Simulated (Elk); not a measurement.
# ZnAg: Fourier components of the all-electron density

```
CELL_PARAMETERS angstrom
3.14234 0.00000 0.00000
0.00000 3.14234 0.00000
0.00000 0.00000 3.14234
ATOMIC_POSITIONS crystal
Zn 0.50000 0.50000 0.50000
Ag 0.00000 0.00000 0.00000
```

Atoms are numbered in the order listed.

Structure from Materials Project entry mp-1912 (possibly hypothetical), not relaxed further.

Theory: DFT, PBE, all-electron APW+lo, Dirac cores, scalar-relativistic bands (Elk 11.2.3 with local patches).

Settings: a Γ-centred 9×9×9 k mesh, Fermi–Dirac smearing of 0.0272 eV, R·Kmax = 8 on the mean sphere radius, lmax = 10, no spin polarisation; no run of a second program bears this one out, and levels, gaps and moments can depend on Elk's basis and start.

|F| is in electrons for the cell listed above (2 atoms), for atoms at rest (no thermal factor, no anomalous dispersion); h k l refer to that cell's reciprocal vectors, one member of each set of equal d and |F|.

List the first reflections with d and |F|.


```csv
h k l,count,d (Å),sin θ/λ (1/Å),F modulus (e)
1 0 0,6,3.1423,0.159,14.76
0 1 -1,12,2.2220,0.225,59.59
1 1 -1,8,1.8142,0.276,12.21
2 0 0,6,1.5712,0.318,51.38
1 0 2,24,1.4053,0.356,10.91
1 1 2,24,1.2829,0.390,45.87
0 2 -2,12,1.1110,0.450,41.78
1 2 -2,24,1.0474,0.477,9.80
0 3 0,6,1.0474,0.477,9.82
3 0 -1,24,0.9937,0.503,38.64
3 1 1,24,0.9474,0.528,9.59
2 -2 2,8,0.9071,0.551,36.13
2 3 0,24,0.8715,0.574,9.44
1 -2 -3,48,0.8398,0.595,34.10
0 4 0,6,0.7856,0.636,32.44
2 -2 -3,24,0.7621,0.656,9.27
4 0 1,24,0.7621,0.656,9.29
4 1 -1,24,0.7407,0.675,31.00
3 3 0,12,0.7407,0.675,30.99
3 3 1,24,0.7209,0.694,9.19
```

What is F(000)?

The number of electrons in the cell, 77.

The Elk run behind this (2 atoms in its input) needed 66 s (wall time) on one thread (processor not recorded). Command: `OMP_NUM_THREADS=1 elk`.
